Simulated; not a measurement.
AgAu: the effect of functional

AgAu:

```xyz
2
Lattice="2.8955 0.0000 0.0000 -1.4477 2.5076 0.0000 0.0000 0.0000 4.6334" Properties=species:S:1:pos:R:3 pbc="T T T"
Au    1.4477    0.8359    0.0000
Ag    0.0000    0.0000    2.3167
```

The cell comes from a database or a generator and needn't be the stable form of this composition.

The cell isn't the ideal one: volume scaled by 0.96.

Alike in all runs:

- Program: an electronic-structure code
- Task: single point
- Potentials or basis: all-electron LAPW, scalar-relativistic
- Cutoff: 250 eV (chosen from the basis error)
- Basis error allowed: 0.001 eV/atom
- k mesh: 10 × 10 × 6
- Occupations: fermi-dirac, width 0.05 eV
- Spin: no spin polarisation

Problem. One run gave: pressure -4.5 GPa. Which functional did it use?
A. PBEsol
B. LDA
C. r2SCAN

Solution. B.

```tsv
functional	pressure (GPa)
LDA	-4.5
PBEsol	0.3
r2SCAN	5.3
```

Runs at the PBE level aren't shown here.

Wall-clock times with 2 atoms in the input: PBEsol single point, 44 s; r2SCAN single point, 51 s; LDA single point, 52 s. They ran on one thread of Intel Xeon at 2.7 GHz. This isn't a like-for-like benchmark. The hosts were shared, so the times are rough. The program was a development build.
